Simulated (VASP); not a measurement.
# HfH2 (I4/mmm) in VASP: a series of runs

One crystal, HfH2, is run at these levels: PBEsol; tasks: single point.

Everything below comes from runs of VASP 6.6.1. Logs are shortened: lines on timing, memory, paths and dates and some standing lists are left out, and cuts for length are marked.

## (1) The crystal as given

The structure is tetragonal, space group I4/mmm (No. 139). Conventional cell: a = 3.478 Å, b = 3.478 Å, c = 4.361 Å, α = 90.00°, β = 90.00°, γ = 90.00°. Hf (site symmetry 4/mmm) has 8 H at 2.05 Å as nearest neighbours. Around H (site symmetry -4m2) lie 4 Hf at 2.05 Å and 2 H at 2.18 Å.

## (2) Single point, PBEsol

Contents of INCAR:

```
PREC = Accurate
ENCUT = 340
EDIFF = 1E-6
ISMEAR = 1
SIGMA = 0.15
LREAL = False
LASPH = True
NELM = 100
ALGO = Normal
ISIF = 2
LWAVE = False
LCHARG = False
GGA = PS
NBANDS = 13
ADDGRID = False
```

Contents of KPOINTS:

```
Automatic mesh
0
Gamma
  12 12 12
```

Contents of POSCAR:

```
HfH2
1.0
   -1.7390000000      1.7390000000      2.1805000000
    1.7390000000     -1.7390000000      2.1805000000
    1.7390000000      1.7390000000     -2.1805000000
Hf H
1 2
Direct
    0.0000000000      0.0000000000      0.0000000000
    0.2500000000      0.7500000000      0.5000000000
    0.7500000000      0.2500000000      0.5000000000
```

Potentials or basis: VASP PAW PBE potentials, release 64 (Hf_pv, H_s).

Launch:

```console
$ cat potpaw_PBE.64/Hf_pv/POTCAR potpaw_PBE.64/H_s/POTCAR > POTCAR
$ mpirun -np 1 vasp_std > vasp.out
```

OUTCAR:

```text
PREC = Accurate
   ENCUT = 340
   EDIFF = 1E-6
   ISMEAR = 1
   LREAL = False
   LASPH = True
   NELM = 100
   ISIF = 2
   GGA = PS

 Found    163 irreducible k-points:

 Following reciprocal coordinates:
            Coordinates               Weight
  0.000000  0.000000  0.000000      1.000000
  0.083333  0.000000  0.000000      8.000000
  0.166667  0.000000  0.000000      8.000000
  0.250000  0.000000  0.000000      8.000000
  0.333333 -0.000000  0.000000      8.000000
  0.416667  0.000000  0.000000      8.000000
   k-points           NKPTS =    163   k-points in BZ     NKDIM =    163   number of bands    NBANDS=     13
   number of dos      NEDOS =    301   number of ions     NIONS =      3
   total plane-waves  NPLWV =   8000
   dimension x,y,z NGX =    20 NGY =   20 NGZ =   20
   dimension x,y,z NGXF=    40 NGYF=   40 NGZF=   40
   ions per type =               1   2
   NGX,Y,Z   is equivalent  to a cutoff of  10.12, 10.12, 10.12 a.u.
   NGXF,Y,Z  is equivalent  to a cutoff of  20.23, 20.23, 20.23 a.u.
 SYSTEM =  unknown system
   PREC   = accura    normal or accurate (medium, high low for compatibility)
   ISTART =      0    job   : 0-new  1-cont  2-samecut
   ICHARG =      2    charge: 1-file 2-atom 10-const
   ISPIN  =      1    spin polarized calculation?
   LNONCOLLINEAR =      F non collinear calculations
   LSORBIT =      F    spin-orbit coupling
   LASPH  =      T    aspherical Exc in radial PAW
   ENCUT  =  340.0 eV  24.99 Ry    5.00 a.u.   4.94  4.94  4.94*2*pi/ulx,y,z
   NELM   =    100;   NELMIN=  2; NELMDL= -5     # of ELM steps
   EDIFF  = 0.1E-05   stopping-criterion for ELM
   LREAL  =      F    real-space projection
   EDIFFG = 0.1E-04   stopping-criterion for IOM
   NSW    =      0    number of steps for IOM
   IBRION =     -1    ionic relax: 0-MD 1-quasi-New 2-CG
   NFREE  =      0    steps in history (QN), initial steepest desc. (CG)
   ISIF   =      2    stress and relaxation
   ISYM   =      2    0-nonsym 1-usesym 2-fastsym
   POTIM  = 0.5000    time-step for ionic-motion
   TEBEG  =    0.0;   TEEND  =   0.0 temperature during run
   PSTRESS=    0.0 pullay stress
   NELECT =      12.0000    total number of electrons
   NUPDOWN=      -1.0000    fix difference up-down
   EMIN   =  10.00;   EMAX   =-10.00  energy-range for DOS
   EFERMI =   0.00;   METHOD = LEGACY
   ISMEAR =     1;   SIGMA  =   0.15  broadening in eV -4-tet -1-fermi 0-gaus
   EFERMI_NEDOS =   21; number of points for ismear=-14 and -15
   IALGO  =     38    algorithm
   IMIX   =      4    mixing-type and parameters
     AMIX     =   0.40;   BMIX     =  1.00
     AMIX_MAG =   1.60;   BMIX_MAG =  1.00
  volume/ion in A,a.u.               =       8.79        59.33
  Fermi-wavevector in a.u.,A,eV,Ry     =   1.259109  2.379372 21.570088  1.585357
  Thomas-Fermi vector in A             =   2.392686
   LORBIT       =      0    0 simple, 1 ext, 2 COOP (PROOUT), +10 PAW based schemes
   GGA     = PS    functional components
   LHFCALC =     F    Hartree Fock is set to
   AEXX    =    0.0000 exact exchange contribution
   IVDW    =     0    specifies the selected vdW correction
   LEPSILON=     F    determine dielectric tensor
   LRPA    =     F    only Hartree local field effects (RPA)
 non-spin polarized calculation
 Methfessel and Paxton  Order N= 1 SIGMA  =   0.15
  energy-cutoff  :      340.00
  volume of cell :       26.38
 maximum number of plane-waves:       398
   NGX =  9   NGY =  9   NGZ =  9

 number of electron      12.0000010 magnetization

 Free energy of the ion-electron system (eV)
  ---------------------------------------------------
  ext. energy  EPLUGINS =         0.00000000
  ---------------------------------------------------
  free energy    TOTEN  =       -18.83152539 eV

  energy without entropy =      -18.83163750  energy(sigma->0) =      -18.83156276

 E-fermi :   5.2201     XC(G=0): -11.5321

 val. band max:        5.2198415822   @ k =  -0.0833   0.1667   0.0833
 cond. band min:       5.2503813331   @ k =   0.0833   0.0000   0.0000
 fundamental gap:      0.0305397509
 Fermi energy:         5.2201458419

 k-point     1 :       0.0000    0.0000    0.0000
  band No.  band energies     occupation
      1     -25.7025      2.00000
      2     -25.7025      2.00000
      3     -25.6458      2.00000
      4      -6.0351      2.00000
      5       3.9812      2.00000
      6       4.7481      2.00008
      7       4.7481      2.00008
      8       5.5328     -0.01206
      9       7.0760     -0.00000
     10       8.4126      0.00000
     11      16.6119      0.00000
     12      17.0561      0.00000
     13      17.0561      0.00000

 k-point     2 :       0.0833    0.0000    0.0000
  band No.  band energies     occupation
      1     -25.7324      2.00000
      2     -25.7102      2.00000
      3     -25.6584      2.00000
      4      -5.8437      2.00000
      5       2.8071      2.00000
      6       4.8330      2.00160
      7       5.2504      0.66640
      8       6.5236     -0.00000
      9       7.0215     -0.00000
     10       8.2800      0.00000
     11      15.4568      0.00000
     12      17.4644      0.00000
     13      17.6672      0.00000

 k-point     3 :       0.1667    0.0000    0.0000
  band No.  band energies     occupation
      1     -25.8334      2.00000
      2     -25.7314      2.00000
      3     -25.6719      2.00000
      4      -5.3062      2.00000
      5       1.5257      2.00000
      6       4.9670      2.03820
      7       5.5808     -0.00352
      8       7.0486     -0.00000
      9       7.8519     -0.00000
     10       8.4895      0.00000
     11      14.1899      0.00000
     12      17.6516      0.00000
     13      18.5955      0.00000

 k-point     4 :       0.2500    0.0000    0.0000
  band No.  band energies     occupation
      1     -25.9757      2.00000
      2     -25.7602      2.00000
      3     -25.6822      2.00000
      4      -4.5409      2.00000
      5       0.5718      2.00000
      6       4.9046      2.01128
      7       5.8677     -0.00000
      8       7.5258     -0.00000
      9       7.8342     -0.00000
     10       9.9326      0.00000
     11      13.5760      0.00000
     12      16.2920      0.00000
     13      17.7015      0.00000

 k-point     5 :       0.3333   -0.0000    0.0000
  band No.  band energies     occupation
      1     -26.1152      2.00000
      2     -25.7888      2.00000
      3     -25.6909      2.00000
      4      -3.7732      2.00000
      5       0.0481      2.00000
      6       4.6810      2.00000
      7       5.9160     -0.00000
      8       8.1983     -0.00000
      9       8.4579      0.00000
     10      10.2589      0.00000
     11      13.4838      0.00000
     12      14.9577      0.00000
     13      17.6892      0.00000

 k-point     6 :       0.4167    0.0000    0.0000
  band No.  band energies     occupation
      1     -26.2150      2.00000
      2     -25.8097      2.00000
      3     -25.6970      2.00000
      4      -3.2814      2.00000
      5      -0.0249      2.00000
      6       4.4835      2.00000
      7       5.8269     -0.00000
      8       8.7573      0.00000
      9       9.5079      0.00000
     10       9.9466      0.00000
     11      12.0581      0.00000
     12      16.2880      0.00000
     13      17.1105      0.00000

 [... further k-points ...]

------------------------ aborting loop because EDIFF is reached ----------------------------------------

  FORCE on cell =-STRESS in cart. coord.  units (eV):
  Direction    XX          YY          ZZ          XY          YZ          ZX
  --------------------------------------------------------------------------------------
  -------------------------------------------------------------------------------------
  Total       -0.9243005     -0.9243005     -1.1453692      0.0000000      0.0000000     -0.0000000
  in kB      -56.1446684    -56.1446684    -69.5730145      0.0000000      0.0000000     -0.0000000
  external PRESSURE =     -60.6207837 kB  Pullay stress =       0.0000000 kB

 VOLUME and BASIS-vectors are now :
 -----------------------------------------------------------------------------
  energy-cutoff  :      340.00
  volume of cell :       26.38
      direct lattice vectors                 reciprocal lattice vectors
    -1.739000000  1.739000000  2.180500000     0.000000000  0.287521564  0.229305205
     1.739000000 -1.739000000  2.180500000     0.287521564  0.000000000  0.229305205
     1.739000000  1.739000000 -2.180500000     0.287521564  0.287521564  0.000000000

 POSITION                                       TOTAL-FORCE (eV/Angst)
 -----------------------------------------------------------------------------------
      0.00000      0.00000      0.00000         0.000000     -0.000000      0.000000
      1.73900     -0.00000      1.09025        -0.000000      0.000000     -0.000000
     -0.00000      1.73900      1.09025         0.000000     -0.000000      0.000000
 -----------------------------------------------------------------------------------
    total drift:                               -0.000000     -0.000000      0.000000

  FREE ENERGIE OF THE ION-ELECTRON SYSTEM (eV)
  ---------------------------------------------------
  free  energy   TOTEN  =       -18.8315253853 eV

  energy  without entropy=      -18.8316375025  energy(sigma->0) =      -18.83156276
```

Wall time 11 s (1 thread of Intel Xeon 6975P-C (Granite Rapids), shared host); peak memory 0.14 GiB.

The run converged, but some of its settings lie outside the range that counts as converged, so its numbers aren't taken as properties of the crystal.

Results:

- Free energy: -18.8315 eV
- Pressure: -6.1 GPa
- Band gap on the k mesh: none (metal or under the smearing width)

Caveat: the PAW data sets were made with another functional, which shifts forces and pressure a little.

## (3) Single point, PBEsol

Edit INCAR of step 2 so:

```diff
@@ -1,3 +1,3 @@
 PREC = Accurate
-ENCUT = 340
+ENCUT = 520
 EDIFF = 1E-6
```

Contents of KPOINTS:

```
Automatic mesh
0
Gamma
  10 10 10
```

POSCAR is that of step 2.

Potentials or basis: VASP PAW PBE potentials, release 64 (Hf_pv, H_s).

Launch:

```console
$ cat potpaw_PBE.64/Hf_pv/POTCAR potpaw_PBE.64/H_s/POTCAR > POTCAR
$ mpirun -np 1 vasp_std > vasp.out
```

OUTCAR:

```text
PREC = Accurate
   ENCUT = 520
   EDIFF = 1E-6
   ISMEAR = 1
   LREAL = False
   LASPH = True
   NELM = 100
   ISIF = 2
   GGA = PS

 Found    102 irreducible k-points:

 Following reciprocal coordinates:
            Coordinates               Weight
  0.000000  0.000000  0.000000      1.000000
  0.100000 -0.000000  0.000000      8.000000
  0.200000 -0.000000  0.000000      8.000000
  0.300000 -0.000000  0.000000      8.000000
  0.400000  0.000000  0.000000      8.000000
  0.500000  0.000000  0.000000      4.000000
   k-points           NKPTS =    102   k-points in BZ     NKDIM =    102   number of bands    NBANDS=     13
   number of dos      NEDOS =    301   number of ions     NIONS =      3
   total plane-waves  NPLWV =  13824
   dimension x,y,z NGX =    24 NGY =   24 NGZ =   24
   dimension x,y,z NGXF=    48 NGYF=   48 NGZF=   48
   ions per type =               1   2
   NGX,Y,Z   is equivalent  to a cutoff of  12.14, 12.14, 12.14 a.u.
   NGXF,Y,Z  is equivalent  to a cutoff of  24.28, 24.28, 24.28 a.u.
 SYSTEM =  unknown system
   PREC   = accura    normal or accurate (medium, high low for compatibility)
   ISTART =      0    job   : 0-new  1-cont  2-samecut
   ICHARG =      2    charge: 1-file 2-atom 10-const
   ISPIN  =      1    spin polarized calculation?
   LNONCOLLINEAR =      F non collinear calculations
   LSORBIT =      F    spin-orbit coupling
   LASPH  =      T    aspherical Exc in radial PAW
   ENCUT  =  520.0 eV  38.22 Ry    6.18 a.u.   6.11  6.11  6.11*2*pi/ulx,y,z
   NELM   =    100;   NELMIN=  2; NELMDL= -5     # of ELM steps
   EDIFF  = 0.1E-05   stopping-criterion for ELM
   LREAL  =      F    real-space projection
   EDIFFG = 0.1E-04   stopping-criterion for IOM
   NSW    =      0    number of steps for IOM
   IBRION =     -1    ionic relax: 0-MD 1-quasi-New 2-CG
   NFREE  =      0    steps in history (QN), initial steepest desc. (CG)
   ISIF   =      2    stress and relaxation
   ISYM   =      2    0-nonsym 1-usesym 2-fastsym
   POTIM  = 0.5000    time-step for ionic-motion
   TEBEG  =    0.0;   TEEND  =   0.0 temperature during run
   PSTRESS=    0.0 pullay stress
   NELECT =      12.0000    total number of electrons
   NUPDOWN=      -1.0000    fix difference up-down
   EMIN   =  10.00;   EMAX   =-10.00  energy-range for DOS
   EFERMI =   0.00;   METHOD = LEGACY
   ISMEAR =     1;   SIGMA  =   0.15  broadening in eV -4-tet -1-fermi 0-gaus
   EFERMI_NEDOS =   21; number of points for ismear=-14 and -15
   IALGO  =     38    algorithm
[... 22 lines left out ...]
 Free energy of the ion-electron system (eV)
  ---------------------------------------------------
  ext. energy  EPLUGINS =         0.00000000
  ---------------------------------------------------
  free energy    TOTEN  =       -18.84028809 eV

  energy without entropy =      -18.84121695  energy(sigma->0) =      -18.84059771

 E-fermi :   5.2138     XC(G=0): -11.5321

 val. band max:        5.1967869922   @ k =  -0.2000   0.1000  -0.0000
 cond. band min:       5.2433795061   @ k =  -0.2000   0.2000   0.0000
 fundamental gap:      0.0465925140
 Fermi energy:         5.2137843182

 k-point     1 :       0.0000    0.0000    0.0000
  band No.  band energies     occupation
      1     -25.7082      2.00000
      2     -25.7082      2.00000
      3     -25.6487      2.00000
      4      -6.0363      2.00000
      5       3.9786      2.00000
      6       4.7447      2.00009
      7       4.7447      2.00009
      8       5.5285     -0.01149
      9       7.0719     -0.00000
     10       8.4108      0.00000
     11      16.6107      0.00000
     12      17.0551      0.00000
     13      17.0551      0.00000
[... 66 lines left out ...]
  band No.  band energies     occupation
      1     -26.2557      2.00000
      2     -25.8230      2.00000
      3     -25.7031      2.00000
      4      -3.1419      2.00000
      5       0.0431      2.00000
      6       4.4056      2.00000
      7       5.7756     -0.00000
      8       9.0031      0.00000
      9       9.7844      0.00000
     10      10.0346      0.00000
     11      11.4891      0.00000
     12      16.3005      0.00000
     13      17.0270      0.00000

 [... further k-points ...]

------------------------ aborting loop because EDIFF is reached ----------------------------------------

  FORCE on cell =-STRESS in cart. coord.  units (eV):
  Direction    XX          YY          ZZ          XY          YZ          ZX
  --------------------------------------------------------------------------------------
  -------------------------------------------------------------------------------------
  Total       -0.8807347     -0.8807347     -1.0055512      0.0000000     -0.0000000      0.0000000
  in kB      -53.4983574    -53.4983574    -61.0800716      0.0000000     -0.0000000      0.0000000
  external PRESSURE =     -56.0255954 kB  Pullay stress =       0.0000000 kB

 VOLUME and BASIS-vectors are now :
 -----------------------------------------------------------------------------
  energy-cutoff  :      520.00
  volume of cell :       26.38
      direct lattice vectors                 reciprocal lattice vectors
    -1.739000000  1.739000000  2.180500000     0.000000000  0.287521564  0.229305205
     1.739000000 -1.739000000  2.180500000     0.287521564  0.000000000  0.229305205
     1.739000000  1.739000000 -2.180500000     0.287521564  0.287521564  0.000000000

 POSITION                                       TOTAL-FORCE (eV/Angst)
 -----------------------------------------------------------------------------------
      0.00000      0.00000      0.00000        -0.000000      0.000000     -0.000000
      1.73900     -0.00000      1.09025        -0.000000     -0.000000     -0.000000
     -0.00000      1.73900      1.09025         0.000000      0.000000      0.000000
 -----------------------------------------------------------------------------------
    total drift:                                0.000000      0.000000      0.000000

  FREE ENERGIE OF THE ION-ELECTRON SYSTEM (eV)
  ---------------------------------------------------
  free  energy   TOTEN  =       -18.8402880861 eV

  energy  without entropy=      -18.8412169461  energy(sigma->0) =      -18.84059771
```

stdout:

```text
POSCAR found type information on POSCAR HfH
 POSCAR found :  2 types and       3 ions
 scaLAPACK will be used
 -----------------------------------------------------------------------------
|                                                                             |
|                                                                             |
|     You enforced a specific xc type in the INCAR file but a different       |
|     I HOPE YOU KNOW WHAT YOU ARE DOING!                                     |
|                                                                             |
 -----------------------------------------------------------------------------

 LDA part: xc-table for (Slater+PW92), standard interpolation
 POSCAR, INCAR and KPOINTS ok, starting setup
 FFT: planning ... GRIDC
 FFT: planning ... GRID_SOFT
 FFT: planning ... GRID
 WAVECAR not read
 entering main loop
```

Wall time 8.7 s (1 thread of Intel Xeon 6975P-C (Granite Rapids), shared host); peak memory 0.16 GiB.

These settings aren't checked as converged: the numbers below hold their error.

Results:

| Property | Result |
| --- | --- |
| Free energy | -18.8403 eV |
| Pressure | -5.6 GPa |
| Band gap on the k mesh | none (metal or under the smearing width) |

Caveat: the PAW data sets were made with another functional, which shifts forces and pressure a little.

## (4) For comparison

An earlier run on the cell as given: functional PBE; potentials or basis VASP PAW PBE potentials, release 64 (Hf_pv, H); cutoff 520 eV; k mesh 11 × 11 × 11; occupations fermi-dirac, width 0.05 eV; no spin polarisation.

* Pressure: -1.3 GPa
* Band gap on the k mesh: none (metal or under the smearing width)
